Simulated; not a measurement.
# AlPO4 (Berlinite): further runs on the relaxed cell, part 2 of 3

This session takes AlPO4 (Berlinite) and sets out to relax it again with other functionals.

DFT PBE, scalar-relativistic, plane waves, PAW. Earlier steps stand in the parts before. Steps at another level of theory say so in their titles or inputs.

## Step 3: The cell under PBE+D3(BJ)

Edit input.yaml of step 2 so:

```diff
@@ -29,3 +29,4 @@
 hamiltonian:
-  xc: pbesol
+  xc: pbe
+  dispersion: d3bj
 scf:
@@ -36,2 +37,6 @@
   eigenvalues: true
+  write_density: true
+  write_potential: true
+  elf: true
+  volumetric_format: npy
 relax:
```

Launch:

```
$ dft run input.yaml --threads 8 --pin off --max-ram 22528MiB --backend cpu --events-out ev --progress --plain --runs-dir out
```

What it wrote:

```text
Warning: RAYON_NUM_THREADS=8 ignored (pool sized by the plan → 8); use --threads N
Engine: dft, aarch64-unknown-linux-gnu
Pseudopotentials: kind: paw
Pseudopotential: Al, paw, valence charge 3, recommended cutoff 420 eV (normal), Al.paw
Pseudopotential: P, paw, valence charge 5, recommended cutoff 420 eV (normal), P.paw
Pseudopotential: O, paw, valence charge 6, recommended cutoff 420 eV (normal), O.paw
Functional definition: PBE
  parameter kappa = 0.804
  parameter beta = 0.06672455060314922
  exchange = pbe_x(kappa = kappa, mu = beta*pi^2/3)
  correlation = pbe_c(beta = beta)
Crystal: 18 atoms, lattice volume = 247.266 Å³
Basis set: ecut = 420 eV, 4891 PW (Γ), exchange–correlation on 72×72×150 points (8 copies of the dense FFT grid, shifted against one another)
Bands: 66, of which v1, the nominal top of the filled ones, is band 48 counted from 1 (47 counted from 0)
Symmetry: 6 space group operations
Space group: P3221 (ITA 154), of the structure as read, at distance tolerance 6.3e-5 Å
k-points: 14 of 72 (time reversal used)
Non-local potential: Al, projectors of the file, l = 0: 2, l = 1: 2, l = 2: 1
Non-local potential: P, projectors of the file, l = 0: 2, l = 1: 2, l = 2: 2
Non-local potential: O, projectors of the file, l = 0: 2, l = 1: 2, l = 2: 1
PAW form: soft (Blöchl's): semilocal exchange-correlation on the pseudo side does not see the compensation charge
PAW one-centre angular grid: Al, 110 points (default); XC on 64 Gauss nodes
PAW one-centre angular grid: P, 110 points (default); XC on 64 Gauss nodes
PAW one-centre angular grid: O, 110 points (default); XC on 64 Gauss nodes
Initial density: superposition of atomic densities (neutral atoms: chi_scale 0, normalization atom), corrected by the library's trained network
Initial wavefunctions: pseudopotential atomic-orbital guess
Functional: x = pbe(κ = 0.804, μ = 0.2195149727645171), c = pbe(β = 0.06672455060314922)
SCF iter   1: F=—  HF=-10708.649383 eV  |F-HF|=—  |Δ(HF+E_count)|=         —  Δρ=1.23e-3  dr2=2.15e-3  ethr=1.77e-3  ⟨swp⟩=8.1  Hψ=4900  notcnv=0  defer=82
preconditioner: auto → Resta (q_TF=auto, 2.330 Å⁻¹)  ε∞=2.9  [insulator: Δε(μ)=5.604 eV  Ē_g=16.610 eV  σ=0.020 eV  W_gap=1.00  n_scr=50 (ndim 8)  ℏωp=23.1 eV  f_vac=0.161  D(μ)=0.00/eV (n_scr^D=0)  ε∞_Penn≈2.9]
SCF iter   2: F=—  HF=-10708.653207 eV  |F-HF|=—  |Δ(HF+E_count)|=   3.82e-3  Δρ=5.93e-4  dr2=4.32e-4  ethr=2.24e-6  ⟨swp⟩=3.1  Hψ=2139  notcnv=0  defer=161
SCF iter   3: F=—  HF=-10708.654547 eV  |F-HF|=—  |Δ(HF+E_count)|=   1.34e-3  Δρ=2.00e-4  dr2=7.31e-5  ethr=4.50e-7  ⟨swp⟩=2.0  Hψ=1310  notcnv=0  defer=161
SCF iter   4: F=—  HF=-10708.654309 eV  |F-HF|=—  |Δ(HF+E_count)|=   2.38e-4  Δρ=6.29e-5  dr2=7.25e-6  ethr=7.61e-8  ⟨swp⟩=2.0  Hψ=1283  notcnv=0  defer=161
SCF iter   5: F=—  HF=-10708.654313 eV  |F-HF|=—  |Δ(HF+E_count)|=   4.18e-6  Δρ=2.24e-5  dr2=8.12e-7  ethr=7.55e-9  ⟨swp⟩=2.0  Hψ=1244  notcnv=0  defer=161
SCF iter   6: F=—  HF=-10708.654315 eV  |F-HF|=—  |Δ(HF+E_count)|=   1.74e-6  Δρ=1.35e-5  dr2=3.32e-7  ethr=8.46e-10  ⟨swp⟩=2.3  Hψ=1546  notcnv=0  defer=161
SCF iter   7: F=-10708.654315 eV  HF=-10708.654315 eV  |F-HF|=2.14e-8  |Δ(HF+E_count)|=   5.11e-9  Δρ=2.45e-6  dr2=1.05e-8  ethr=1.04e-10  ⟨swp⟩=20.6  Hψ=8450  notcnv=0
SCF 1 converged in 7 iterations: F = -10708.654315 eV  dr2 = 1.05e-8
relax step   1: F+E_penalty+E_count = -10708.65431496 eV  Δ(F+E_penalty+E_count) = +0.000e0 eV  max|allowed force component| = 8.295e-3 eV/Å  Δτ_max = 0.0000 Å  P = -1.714 GPa  Ω = 247.266 Å³  (7 SCF iters, dr2 threshold 1.00e-7 eV, accepted)
Crystal: 18 atoms, lattice volume = 245.211 Å³
Basis set: ecut = 420 eV, 4843 PW (Γ), exchange–correlation on 72×72×150 points (8 copies of the dense FFT grid, shifted against one another)
Initial density: handed on by an earlier stage of this run
Initial wavefunctions: those handed on with the density
iter 1 solved again at ethr=5.87e-6 eV; its pass at ethr=3.10e-3 eV (dr2=5.64e-3 eV) is discarded
SCF iter   1: F=—  HF=-10708.681927 eV  |F-HF|=—  |Δ(HF+E_count)|=         —  Δρ=1.69e-3  dr2=5.22e-3  ethr=5.87e-6  ⟨swp⟩=5.3  Hψ=4242  notcnv=0  defer=1
preconditioner: auto → Resta (q_TF=auto, 2.334 Å⁻¹)  ε∞=2.9  [insulator: Δε(μ)=5.660 eV  Ē_g=16.672 eV  σ=0.020 eV  W_gap=1.00  n_scr=50 (ndim 8)  ℏωp=23.2 eV  f_vac=0.151  D(μ)=0.00/eV (n_scr^D=0)  ε∞_Penn≈2.9]
SCF iter   2: F=—  HF=-10708.680631 eV  |F-HF|=—  |Δ(HF+E_count)|=   1.30e-3  Δρ=7.69e-4  dr2=7.01e-4  ethr=5.43e-6  ⟨swp⟩=2.1  Hψ=1508  notcnv=0
SCF iter   3: F=—  HF=-10708.680264 eV  |F-HF|=—  |Δ(HF+E_count)|=   3.67e-4  Δρ=2.94e-4  dr2=1.44e-4  ethr=7.30e-7  ⟨swp⟩=2.0  Hψ=1510  notcnv=0
SCF iter   4: F=—  HF=-10708.680266 eV  |F-HF|=—  |Δ(HF+E_count)|=   1.69e-6  Δρ=4.41e-5  dr2=3.66e-6  ethr=1.50e-7  ⟨swp⟩=2.5  Hψ=1604  notcnv=0
SCF iter   5: F=-10708.680269 eV  HF=-10708.680270 eV  |F-HF|=5.85e-7  |Δ(HF+E_count)|=   4.23e-6  Δρ=2.43e-5  dr2=1.07e-6  ethr=1.87e-9  ⟨swp⟩=16.6  Hψ=8493  notcnv=0
SCF 2 converged in 5 iterations: F = -10708.680269 eV  dr2 = 1.07e-6
relax step   2: F+E_penalty+E_count = -10708.68026943 eV  Δ(F+E_penalty+E_count) = -2.595e-2 eV  max|allowed force component| = 3.813e-2 eV/Å  Δτ_max = 0.0081 Å  P = -0.855 GPa  Ω = 245.211 Å³  energy of the carried Pulay correction = +7.507e-3 eV  (5 SCF iters, dr2 threshold 1.80e-6 eV, accepted)
Crystal: 18 atoms, lattice volume = 241.030 Å³
Basis set: ecut = 420 eV, 4711 PW (Γ), exchange–correlation on 72×72×150 points (8 copies of the dense FFT grid, shifted against one another)
iter 1 solved again at ethr=2.69e-5 eV; its pass at ethr=3.10e-3 eV (dr2=2.59e-2 eV) is discarded
SCF iter   1: F=—  HF=-10708.722758 eV  |F-HF|=—  |Δ(HF+E_count)|=         —  Δρ=4.10e-3  dr2=2.63e-2  ethr=2.69e-5  ⟨swp⟩=5.1  Hψ=4516  notcnv=0
preconditioner: auto → Resta (q_TF=auto, 2.340 Å⁻¹)  ε∞=3.0  [insulator: Δε(μ)=5.741 eV  Ē_g=16.762 eV  σ=0.020 eV  W_gap=1.00  n_scr=50 (ndim 8)  ℏωp=23.4 eV  f_vac=0.136  D(μ)=0.00/eV (n_scr^D=0)  ε∞_Penn≈3.0]
SCF iter   2: F=—  HF=-10708.716828 eV  |F-HF|=—  |Δ(HF+E_count)|=   5.93e-3  Δρ=2.05e-3  dr2=4.68e-3  ethr=2.69e-5  ⟨swp⟩=2.9  Hψ=1704  notcnv=0
SCF iter   3: F=—  HF=-10708.716279 eV  |F-HF|=—  |Δ(HF+E_count)|=   5.49e-4  Δρ=6.77e-4  dr2=7.70e-4  ethr=4.87e-6  ⟨swp⟩=2.9  Hψ=1620  notcnv=0
SCF iter   4: F=—  HF=-10708.716014 eV  |F-HF|=—  |Δ(HF+E_count)|=   2.65e-4  Δρ=1.29e-4  dr2=2.42e-5  ethr=8.02e-7  ⟨swp⟩=2.1  Hψ=1506  notcnv=0
SCF iter   5: F=—  HF=-10708.716039 eV  |F-HF|=—  |Δ(HF+E_count)|=   2.53e-5  Δρ=6.39e-5  dr2=6.85e-6  ethr=2.52e-8  ⟨swp⟩=2.8  Hψ=1811  notcnv=0
SCF iter   6: F=-10708.716039 eV  HF=-10708.716039 eV  |F-HF|=3.83e-7  |Δ(HF+E_count)|=   1.63e-7  Δρ=1.69e-5  dr2=4.76e-7  ethr=1.87e-9  ⟨swp⟩=13.6  Hψ=8229  notcnv=0
SCF 3 converged in 6 iterations: F = -10708.716039 eV  dr2 = 4.76e-7
relax step   3: F+E_penalty+E_count = -10708.71603911 eV  Δ(F+E_penalty+E_count) = -3.577e-2 eV  max|allowed force component| = 8.068e-2 eV/Å  Δτ_max = 0.0238 Å  P = +0.505 GPa  Ω = 241.030 Å³  energy of the carried Pulay correction = +2.297e-2 eV  (6 SCF iters, dr2 threshold 1.80e-6 eV, accepted)
[... 12 lines left out ...]
relax step   4: F+E_penalty+E_count = -10708.77885418 eV  Δ(F+E_penalty+E_count) = -6.282e-2 eV  max|allowed force component| = 5.411e-2 eV/Å  Δτ_max = 0.0952 Å  P = -0.072 GPa  Ω = 233.669 Å³  energy of the carried Pulay correction = +5.086e-2 eV  (7 SCF iters, dr2 threshold 9.39e-7 eV, accepted)
[... 10 lines left out ...]
relax step   5: F+E_penalty+E_count = -10708.77790894 eV  Δ(F+E_penalty+E_count) = +9.452e-4 eV  max|allowed force component| = 9.581e-3 eV/Å  Δτ_max = 0.0099 Å  P = +0.002 GPa  Ω = 234.355 Å³  energy of the carried Pulay correction = +4.823e-2 eV  (6 SCF iters, dr2 threshold 1.83e-7 eV, accepted)
[... 10 lines left out ...]
relax step   6: F+E_penalty+E_count = -10708.77760947 eV  Δ(F+E_penalty+E_count) = +2.995e-4 eV  max|allowed force component| = 6.205e-3 eV/Å  Δτ_max = 0.0016 Å  P = +0.008 GPa  Ω = 234.447 Å³  energy of the carried Pulay correction = +4.788e-2 eV  (6 SCF iters, dr2 threshold 5.74e-9 eV, accepted)
[... 9 lines left out ...]
relax step   7: F+E_penalty+E_count = -10708.77757025 eV  Δ(F+E_penalty+E_count) = +3.922e-5 eV  max|allowed force component| = 3.392e-4 eV/Å  Δτ_max = 0.0004 Å  P = +0.000 GPa  Ω = 234.458 Å³  energy of the carried Pulay correction = +4.783e-2 eV  (5 SCF iters, dr2 threshold 2.41e-9 eV, accepted)
[... 10 lines left out ...]
relax step   8: F+E_penalty+E_count = -10708.74216634 eV  Δ(F+E_penalty+E_count) = +3.540e-2 eV  max|allowed force component| = 8.933e-4 eV/Å  Δτ_max = 0.0000 Å  P = -0.305 GPa  Ω = 234.458 Å³  stress off target by 3.13e-1 GPa  SCF on the basis re-selected at this cell (its energy is not comparable with the rows above)  (7 SCF iters)
[... 12 lines left out ...]
relax step   9: F+E_penalty+E_count = -10708.75050455 eV  Δ(F+E_penalty+E_count) = -8.338e-3 eV  max|allowed force component| = 2.179e-3 eV/Å  Δτ_max = 0.0136 Å  P = +0.007 GPa  Ω = 232.707 Å³  energy of the carried Pulay correction = +6.598e-3 eV  (6 SCF iters, dr2 threshold 2.45e-7 eV, accepted)
iter 1 solved again at ethr=4.30e-7 eV; its pass at ethr=3.10e-3 eV (dr2=4.12e-4 eV) is discarded
SCF iter   1: F=—  HF=-10708.744694 eV  |F-HF|=—  |Δ(HF+E_count)|=         —  Δρ=5.82e-5  dr2=1.23e-6  ethr=4.30e-7  ⟨swp⟩=5.9  Hψ=7942  notcnv=0
preconditioner: auto → Resta (q_TF=auto, 2.354 Å⁻¹)  ε∞=3.0  [insulator: Δε(μ)=5.765 eV  Ē_g=16.765 eV  σ=0.020 eV  W_gap=1.00  n_scr=50 (ndim 8)  ℏωp=23.8 eV  f_vac=0.115  D(μ)=0.00/eV (n_scr^D=0)  ε∞_Penn≈3.0]
SCF iter   2: F=—  HF=-10708.744531 eV  |F-HF|=—  |Δ(HF+E_count)|=   1.63e-4  Δρ=2.74e-5  dr2=3.30e-7  ethr=1.28e-9  ⟨swp⟩=2.2  Hψ=1708  notcnv=0
SCF iter   3: F=—  HF=-10708.744531 eV  |F-HF|=—  |Δ(HF+E_count)|=   5.13e-7  Δρ=1.04e-5  dr2=4.12e-8  ethr=3.44e-10  ⟨swp⟩=2.6  Hψ=1549  notcnv=0
SCF iter   4: F=—  HF=-10708.744531 eV  |F-HF|=—  |Δ(HF+E_count)|=   8.89e-8  Δρ=6.69e-7  dr2=1.38e-9  ethr=4.30e-11  ⟨swp⟩=2.0  Hψ=1664  notcnv=0
SCF iter   5: F=—  HF=-10708.744531 eV  |F-HF|=—  |Δ(HF+E_count)|=   1.64e-9  Δρ=4.08e-7  dr2=3.96e-10  ethr=1.00e-12  ⟨swp⟩=10.5  Hψ=5203  notcnv=0
SCF iter   6: F=-10708.744531 eV  HF=-10708.744531 eV  |F-HF|=8.00e-11  |Δ(HF+E_count)|=  1.96e-10  Δρ=2.73e-7  dr2=1.29e-10  ethr=1.00e-12  ⟨swp⟩=7.0  Hψ=4462  notcnv=0
SCF 10 converged in 6 iterations: F = -10708.744531 eV  dr2 = 1.29e-10
relax step  10: F+E_penalty+E_count = -10708.74453122 eV  Δ(F+E_penalty+E_count) = +5.973e-3 eV  max|allowed force component| = 2.158e-3 eV/Å  Δτ_max = 0.0000 Å  P = -0.023 GPa  Ω = 232.707 Å³  stress off target by 2.43e-2 GPa  SCF on the basis re-selected at this cell (its energy is not comparable with the rows above)  (6 SCF iters)
basis re-selected at this cell: Δ(F+E_penalty+E_count) = +5.973e-3 eV, ΔP = -0.030 GPa vs the last step (what re-selecting the basis moved, of the pressure what is left beyond the Pulay correction that the steps carried, after the strain that the cell walked since its last selection, with what the two solves' SCF thresholds leave and, on support functions, any second-order correction that the steps lacked; it is no measure of the basis error at this ecutwfc). This SCF's stress stands 2.43e-2 GPa from its target on what of the cell is left free (relax.cell.stress_tol is 5.00e-2 GPa) and its largest allowed force component is 2.16e-3 eV/Å (relax.f_tol is 5.00e-3 eV/Å): within both
SCF converged after 6 iterations
Free energy (F): -10708.744531 eV
Harris-Foulkes:  -10708.744531 eV  (|F-HF|=8.00e-11)
Internal energy: -10708.744531 eV  (E = F + TS)
E sigma→0 (E₀):  -10708.744531 eV
Fermi energy:    5.140261 eV
--- Per-component energies (eV) ---
  E_band       = -444.455237
  E_kinetic    = 2449.555572
  E_local      = -6120.173950  (includes V_loc(G=0)·N_el)
  E_nonlocal   = 696.909448
  E_hartree    = 2207.671000
  E_xc         = -1199.295562
  E_vxc        = -1412.008285  (∫ρ·V_xc dr)
  E_paw        = -5017.006799  (= ΣΔE_a)
  E_vpaw       = -474.110468  (= ΣTr[D̂ρ^β])
  E_aug_tail   = 0.030423  (compensation charges beyond the density's cutoff)
  E_ewald      = -3723.932453
  E_disp       = -2.502208  (pairwise vdW)
  E_smearing   = -0.000000  (= −TS)
  E_closure    = -0.000000  (closes the sum)
  Σ components = -10708.744531   (vs F -10708.744531, Δ=0.00e0)
--- Forces (eV/Å), atoms counted from 1 ---
  atom   1  Al    -0.00006555     0.00000000     0.00000000
  atom   2  Al     0.00003278    -0.00005677     0.00000000
  atom   3  Al     0.00003278     0.00005677    -0.00000000
  atom   4  P     -0.00215774     0.00000000     0.00000000
  atom   5  P      0.00107887    -0.00186866     0.00000000
  atom   6  P      0.00107887     0.00186866     0.00000000
  atom   7  O     -0.00062593     0.00005053     0.00086848
  atom   8  O      0.00035672    -0.00051681    -0.00086848
  atom   9  O      0.00026921    -0.00056733     0.00086848
  atom  10  O      0.00026921     0.00056733    -0.00086848
  atom  11  O      0.00035672     0.00051681     0.00086848
  atom  12  O     -0.00062593    -0.00005053    -0.00086848
  atom  13  O     -0.00142967     0.00153090     0.00084628
  atom  14  O      0.00204063    -0.00047268    -0.00084628
  atom  15  O     -0.00061096    -0.00200358     0.00084628
  atom  16  O     -0.00061096     0.00200358    -0.00084628
  atom  17  O      0.00204063     0.00047268     0.00084628
  atom  18  O     -0.00142967    -0.00153090    -0.00084628
  max |Σ_I F_I| component: 1.39e-16 eV/Å
--- Stress (GPa, compression-positive) ---
       -0.021915       0.000000       0.000000
        0.000000      -0.021915       0.000000
        0.000000       0.000000      -0.024338
  P = ⅓ Tr σ = -0.0227 GPa (-0.227 kbar)
--- Band table (eV; the first three rows and the last of 14) ---
  k-point 0: bands = ["-17.9379", "-17.7237", "-17.7237", "-15.5496", "-15.5496", "-15.2431", "-15.2174", "-15.2174", "-15.1863", "-15.1754", "-15.1754", "-15.1653", "-6.7583", "-5.9520", "-5.9520", "-3.8242", "-3.8242", "-3.3409", "-3.3409", "-3.2691", "-3.1703", "-3.0027", "-3.0027", "-2.6952", "-0.6553", "-0.6553", "-0.4219", "-0.4219", "-0.3819", "-0.3052", "-0.0396", "0.1740", "0.1740", "0.4287", "0.4287", "0.7478", "0.7504", "0.7604", "0.7604", "1.2528", "1.4014", "1.4014", "1.4974", "1.9521", "1.9521", "2.0662", "2.0662", "2.1892", "8.0227", "9.9069", "9.9069", "11.2105", "11.2105", "11.3104", "11.8705", "11.8705", "12.0269", "12.0269", "12.8360", "12.9837", "13.3962", "13.5681", "13.5681", "13.8199", "14.3351", "14.3351"]
  k-point 1: bands = ["-17.8719", "-17.8719", "-17.6387", "-15.6663", "-15.3379", "-15.3379", "-15.2266", "-15.1977", "-15.1977", "-15.1780", "-15.1703", "-15.1703", "-6.5289", "-6.5289", "-5.5179", "-4.1705", "-3.4417", "-3.4417", "-3.3687", "-3.2133", "-3.2133", "-3.1123", "-2.7992", "-2.7992", "-0.8253", "-0.6259", "-0.4244", "-0.4244", "-0.2744", "-0.2744", "0.0837", "0.0837", "0.3178", "0.4455", "0.4455", "0.6490", "0.6862", "0.7596", "0.7596", "1.2589", "1.3394", "1.3394", "1.6454", "1.6454", "2.1054", "2.1054", "2.1338", "2.1609", "8.5994", "8.5994", "10.8968", "11.0061", "11.4437", "11.4437", "11.4596", "11.5932", "12.3915", "12.3915", "12.7230", "12.7230", "13.2909", "13.2909", "13.8035", "14.0343", "14.0343", "14.1991"]
  k-point 2: bands = ["-17.8938", "-17.7094", "-17.6973", "-15.5720", "-15.5372", "-15.2787", "-15.2537", "-15.2344", "-15.2105", "-15.2037", "-15.1892", "-15.1673", "-6.5954", "-5.9610", "-5.8260", "-3.9788", "-3.8746", "-3.2963", "-3.2750", "-3.2082", "-3.1381", "-3.0901", "-2.9213", "-2.7136", "-0.7154", "-0.6393", "-0.5488", "-0.5170", "-0.3524", "-0.2794", "-0.0082", "0.1063", "0.1759", "0.4442", "0.4998", "0.5423", "0.7130", "0.7484", "0.7916", "1.3411", "1.4063", "1.4626", "1.5325", "1.8897", "1.8983", "2.0708", "2.1093", "2.1512", "8.4417", "10.0699", "10.1431", "11.2969", "11.3181", "11.4003", "11.7673", "11.7955", "12.0448", "12.1675", "12.6639", "13.0182", "13.1056", "13.4520", "13.5552", "13.6598", "14.0354", "14.1941"]
  k-point 13: bands = ["-17.6642", "-17.6560", "-17.6560", "-15.6558", "-15.5414", "-15.5414", "-15.2796", "-15.2796", "-15.2568", "-15.2568", "-15.2432", "-15.1975", "-5.8783", "-5.8783", "-5.4168", "-4.1332", "-4.0958", "-4.0958", "-3.1809", "-3.0539", "-2.9296", "-2.9296", "-2.6937", "-2.6937", "-0.7658", "-0.7658", "-0.6791", "-0.5295", "-0.5295", "-0.4258", "0.0524", "0.0524", "0.1320", "0.2777", "0.3383", "0.3383", "0.6587", "0.6587", "0.8853", "1.4312", "1.4312", "1.6640", "1.7211", "1.8795", "1.8795", "1.8952", "2.1045", "2.1045", "10.7689", "10.7689", "11.2707", "11.3238", "11.4471", "11.4471", "11.7405", "12.1175", "12.1175", "12.1669", "12.6794", "12.6794", "12.7744", "12.9778", "12.9778", "12.9897", "13.3573", "13.3573"]
--- Relaxed structure (8 steps of the walk, 8 accepted, 2 SCFs on fresh bases) ---
  F+E_penalty+E_count = -10708.74453122 eV   max|allowed force component| = 2.158e-3 eV/Å   (the final SCF, on the basis selected at the relaxed cell)
  cell:  # Å, volume = 232.7068 Å³
    - [4.945038014879213, -2.8229989937426404e-11, -1.3447401110441485e-33]
    - [-2.4725190074151584, 4.282528543579285, 1.7473661456501978e-33]
    - [-2.9694115022133185e-33, 2.740995232812294e-33, 10.988521101628178]
  atoms:
    - { symbol: Al, position: [0.46318569172365365, 8.70448636690061e-19, 0.16666666666666663] }
    - { symbol: Al, position: [-2.7755575615628914e-17, 0.4631856917236535, 0.8333333333333331] }
    - { symbol: Al, position: [0.5368143082763466, 0.5368143082763466, 0.4999999999999999] }
    - { symbol: P, position: [0.46297302980507404, 1.0077564586408904e-18, 0.6666666666666665] }
    - { symbol: P, position: [9.348746241882843e-35, 0.46297302980507415, 0.3333333333333333] }
    - { symbol: P, position: [0.537026970194926, 0.537026970194926, -1.7261905752547317e-20] }
    - { symbol: O, position: [0.41326682749882593, 0.29796250043659916, 0.10491868747750824] }
    - { symbol: O, position: [0.29796250043659916, 0.4132668274988259, 0.8950813125224918] }
    - { symbol: O, position: [0.7020374995634008, 0.1153043270622267, 0.7715853541441746] }
    - { symbol: O, position: [0.586733172501174, 0.8846956729377732, 0.5617479791891581] }
    - { symbol: O, position: [0.8846956729377731, 0.5867331725011741, 0.43825202081084164] }
    - { symbol: O, position: [0.1153043270622266, 0.7020374995634007, 0.22841464585582497] }
    - { symbol: O, position: [0.4113871168856038, 0.2637373864965292, 0.6190881913340689] }
    - { symbol: O, position: [0.2637373864965291, 0.41138711688560375, 0.38091180866593083] }
    - { symbol: O, position: [0.736262613503471, 0.14764973038907456, 0.2857548580007357] }
    - { symbol: O, position: [0.5886128831143962, 0.8523502696109253, 0.04757847533259755] }
    - { symbol: O, position: [0.8523502696109251, 0.5886128831143963, 0.9524215246674022] }
    - { symbol: O, position: [0.14764973038907447, 0.7362626135034708, 0.7142451419992641] }
```

It took 62 s on 8 threads of Arm Neoverse N1, shared host; peak memory 0.99 GiB.

Step by step:

| step | E - E(step 1) (eV/cell) | largest force component (eV/Å) | pressure (GPa) | volume (Å³) |
| --- | --- | --- | --- | --- |
| 1 | 0.0000 | 0.0083 | -1.71 | 247.27 |
| 2 | -0.0260 | 0.0381 | -0.86 | 245.21 |
| 3 | -0.0617 | 0.0807 | 0.50 | 241.03 |
| 4 | -0.1245 | 0.0541 | -0.07 | 233.67 |
| 5 | -0.1236 | 0.0096 | 0.00 | 234.35 |
| 6 | -0.1233 | 0.0062 | 0.01 | 234.45 |
| 7 | -0.1233 | 0.0003 | 0.00 | 234.46 |
| 8 | -0.0879 | 0.0009 | -0.31 | 234.46 |
| 9 | -0.0962 | 0.0022 | 0.01 | 232.71 |
| 10 | -0.0902 | 0.0022 | -0.02 | 232.71 |

Step 1 is the start. Steps 8, 10 each repeat the geometry before them on a plane-wave basis chosen anew, so the energy can jump there without any move.

|  | before | after | change |
| --- | --- | --- | --- |
| a (Å) | 5.057 | 4.945 | -2.2 % |
| b (Å) | 5.057 | 4.945 | -2.2 % |
| c (Å) | 11.166 | 10.989 | -1.6 % |
| volume (Å³/atom) | 13.74 | 12.93 | -5.9 % |
| shortest distance (Å) | 1.541 | 1.540 | -0.1 % |
| space group (0.01 Å) | P3_221 | P3_221 | same |

The run keeps the 6 symmetry operations of the start, so it could not have lowered the symmetry.

Density in a lattice plane of the grid's cell (edges 4.95 and 10.99 Å, at 0.000 of the third edge), which holds Al and P.

Ten even steps from '0' (0.01 e/Å³) to '9' (2.35 e/Å³):
```
0000000000
0000000000
0000001000
0000017610
0000139710
0002124200
0002103100
0001247510
0000029810
0000002100
0000000000
0000000000
0000001100
0000014510
0000013310
0000000000
0000000000
0000012200
0000014510
0000002200
```
Columns run along the first of these edges and rows up along the second, over one cell in 10 and 20 even steps from the bottom left corner. Atoms in the plane (fractional): Al at (0.46, 0.17), P at (0.46, 0.67).

ELF in the same plane.

Ten even steps from '0' (0.00) to '9' (0.86):
```
0000013310
0000000000
0000047730
0000169982
0023379982
0014127520
0013004300
0024379971
0011179982
0000059960
0000001100
0000000000
0000048850
0000059982
0023059972
0011004420
0000001100
0023038861
0011059982
0000059971
```
Columns run along the first of these edges and rows up along the second, over one cell in 10 and 20 even steps from the bottom left corner. Atoms in the plane (fractional): Al at (0.46, 0.17), P at (0.46, 0.67).

Both are smooth fields of the valence electrons: close to the nuclei they are not physical.

Outside the cores ELF peaks at 0.87 beside O, off the lines to its neighbours, 0.6 Å from O; 0.87 on the O–Al line, 0.7 Å from O; 0.85 on the O–P line, 0.7 Å from O.

[end of part 2 of 3]
